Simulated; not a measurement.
Runs of the program on Mg3Si. It takes space group Pmm2 (No. 25, orthorhombic). Conventional cell: a = 3.127 Å, b = 4.935 Å, c = 5.196 Å, α = 90.00°, β = 90.00°, γ = 90.00°. Si (site symmetry mm2) is surrounded by 10 Mg at 2.98 to 3.05 Å and 2 Si at 3.13 Å. Mg (site symmetry mm2) has 10 Mg at 2.97 to 3.13 Å and 2 Si at 2.98 Å as nearest neighbours. Around Mg (site symmetry mm2) lie 8 Mg at 2.97 to 3.13 Å and 4 Si at 3.04 Å. Around Mg (site symmetry mm2) lie 4 Si at 3.02 to 3.05 Å and 8 Mg at 3.04 to 3.13 Å. The cell comes from a database or a generator and needn't be the stable form of this composition.

```csv
level,gap on the mesh (eV),pressure (GPa),relaxed volume (Å³/atom)
PBEsol+D4,none,0.0,19.20
PBEsol+D3(BJ)-ATM,none,0.0,(a)
PBEsol+D3(BJ),none,0.0,18.48
PBEsol,none,0.0,19.47
```

Alike in all rows: task relaxation of cell and atoms; potentials or basis built-in PAW; no spin polarisation; cell relaxed; k mesh 9 × 6 × 5; cutoff (eV) 420; smearing fermi-dirac 0.05 eV.

Fill in the values left out.

(a) 18.62.

Caveats: the plane-wave basis is chosen anew once the cell has moved, so the energies of steps on either side of that aren't comparable; the PAW data sets come from PBE, with cores solved anew for the run's functional, which leaves a small shift of forces and pressure; pairwise dispersion overbinds metals, which lowers pressure and volume (some runs).

A gap of «none» marks a metal or a gap under the smearing width.

Cost: 4 timed runs behind this (inputs of 4 atoms) took 49 to 60 s of wall time each, on 2 threads of Arm Neoverse V1. Of these: PBEsol cell relaxation, 49 s; PBEsol+D4 cell relaxation, 51 s; PBEsol+D3(BJ) cell relaxation, 52 s. The times give a sense of scale, and aren't a controlled comparison. The hosts were shared, so the times are rough. The program was a development build.
